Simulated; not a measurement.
**TlI**

Level of theory: DFT, r²SCAN, scalar-relativistic, no spin polarisation; plane waves to 500 eV with PAW datasets, Γ-centred 6×6×4 mesh, 0.05 eV Gaussian smearing. The datasets are the program's generated set soft_2.

```xyz
4
Lattice="2.3386 -6.5301 0.0000 2.3386 6.5301 0.0000 0.0000 0.0000 5.2572" Properties=species:S:1:pos:R:3 pbc="T T T"
Tl    2.3386   -1.4156    1.3143
Tl    2.3386    1.4156    3.9429
I     2.3386   -4.7590    1.3143
I     2.3386    4.7590    3.9429
```

The chain of runs began from a cell as deposited in COD, expanded in volume.

The cell is relaxed to zero pressure at this level.

The cell has space group Cmcm (read at 0.01 Å). In it the stress is -0.03, 0.06, 0.00, 0.00, 0.00, 0.00 GPa and the largest force component 0.007 eV/Å. Each change below starts from this cell, without further relaxation. Stress is in GPa, positive in compression, in the order xx, yy, zz, yz, xz, xy; energies are counted from the cell above.

Task: One atom was moved along a Cartesian axis, and these forces appeared. Which atom, and about how far?
```
atom  Fx (eV/Å)      Fy     Fz
 Tl1      0.010  -0.007  0.000
 Tl2      0.002   0.007  0.000
  I3      0.006   0.006  0.000
  I4     -0.018  -0.006  0.000
```

Result: Atom 4 (I) is moved by 0.02 Å along x; the energy changes by 0.2 meV per cell.

Task: What stress follows from an engineering strain of -1 % in xy, atoms carried along?

Result: -0.02, 0.06, 0.00, 0.00, 0.00, 0.04 GPa; the energy changes by 0.2 meV per cell.
The change of the stress over the strain gives a clamped-atom stiffness of about 3.8 GPa for this component.

Task: All atoms and the cell are disturbed at random:
```
CELL_PARAMETERS angstrom
2.24518 -6.52714 0.07010
2.42211 6.59051 -0.03347
0.04117 -0.04169 5.23009
ATOMIC_POSITIONS crystal
Tl 0.61103 0.37671 0.25820
Tl 0.36917 0.60545 0.76580
I 0.83926 0.12493 0.23577
I 0.18054 0.89291 0.74022
```
Give the energy change, the stress and the forces.

Result: 103.2 meV per cell; stress 0.61, 1.70, 0.54, 0.08, -0.40, -0.02 GPa.
| atom | Fx (eV/Å) | Fy | Fz |
| --- | --- | --- | --- |
| Tl1 | 0.137 | 0.343 | -0.078 |
| Tl2 | 0.005 | -0.362 | -0.110 |
| I3 | 0.076 | -0.326 | 0.100 |
| I4 | -0.219 | 0.345 | 0.088 |

 Scalar-relativistic only: spin–orbit splittings of the heavy atoms' levels are missing.

Time and hardware: 4 timed runs behind this (r2SCAN single point; inputs of 4 atoms) took 14 to 52 s of wall time each, on 4 threads of Intel Xeon Platinum 8259CL (Skylake/Cascade Lake). Launch command: `dft run input.yaml --threads 4 --pin off --max-ram 7168MiB --backend cpu --events-out ev --progress --plain --runs-dir out`. The hosts were shared with other jobs. The program was a development build.
